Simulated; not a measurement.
Single points with PBEsol, PAW, spin-restricted, at the geometries given.

Task: Which of them gave these results: no gap, pressure 0.4 GPa, largest force 0.00 eV/Å, largest positive Bader charge +1.17 e?
A.
Y2Tl (420 eV, 7×7×5 mesh on the cell that ran, as a rule the primitive one, fermi-dirac 0.1 eV)
```
Tl Y
1.0
     2.66063    4.60834    0.00000
    -2.66063    4.60834    0.00000
     0.00000    0.00000    6.63802
Tl Y
2 4
Cartesian
  -0.0003 3.0724 1.6595
  -0.0003 6.1443 4.9785
  -0.0003 3.0724 4.9785
  -0.0003 6.1443 1.6595
  0.0000 0.0000 0.0000
  0.0000 0.0000 3.3190
```
B.
BaTiO3 (420 eV, 6×6×6 mesh on the cell that ran, as a rule the primitive one, fermi-dirac 0.1 eV)
```cif
data_structure
_symmetry_space_group_name_H-M 'R3m:H'
_symmetry_Int_Tables_number 160
_cell_length_a 5.6675
_cell_length_b 5.6675
_cell_length_c 6.9692
_cell_angle_alpha 90.000
_cell_angle_beta 90.000
_cell_angle_gamma 120.000
_cell_volume 193.86
loop_
_atom_site_label
_atom_site_type_symbol
_atom_site_symmetry_multiplicity
_atom_site_Wyckoff_symbol
_atom_site_fract_x
_atom_site_fract_y
_atom_site_fract_z
_atom_site_occupancy
Ba1 Ba 3 a 0.00000 0.00000 0.00000 1
Ti1 Ti 3 a 0.33333 0.66667 0.15307 1
O1 O 9 b 0.49707 0.99413 0.01223 1
```
C.
BiH (420 eV, 8×8×8 mesh on the cell that ran, as a rule the primitive one, cold 0.0222 eV)
```cif
data_structure
_symmetry_space_group_name_H-M 'Pm-3m'
_symmetry_Int_Tables_number 221
_cell_length_a 3.2986
_cell_length_b 3.2986
_cell_length_c 3.2986
_cell_angle_alpha 90.000
_cell_angle_beta 90.000
_cell_angle_gamma 90.000
_cell_volume 35.89
loop_
_atom_site_label
_atom_site_type_symbol
_atom_site_symmetry_multiplicity
_atom_site_Wyckoff_symbol
_atom_site_fract_x
_atom_site_fract_y
_atom_site_fract_z
_atom_site_occupancy
H1 H 1 a 0.00000 0.00000 0.00000 1
Bi1 Bi 1 b 0.50000 0.50000 0.50000 1
```

Result: A. The others gave BiH: no gap, -4.6 GPa; BaTiO3: gap 2.33 eV, -2.6 GPa.

Origins: BiH, a known structure type with other elements, at an estimated volume; BaTiO3, a database entry at a rescaled volume; Y2Tl, a known structure type with other elements, at an estimated volume. Caveats for one or more cells: many states at the Fermi level without spin polarisation, so a magnetic state may lie lower.

Time and hardware: 3 timed runs behind this (inputs of 2 to 6 atoms) needed 7.7 to 71 s of wall time each, on one thread (processor not recorded). The program was a development build.
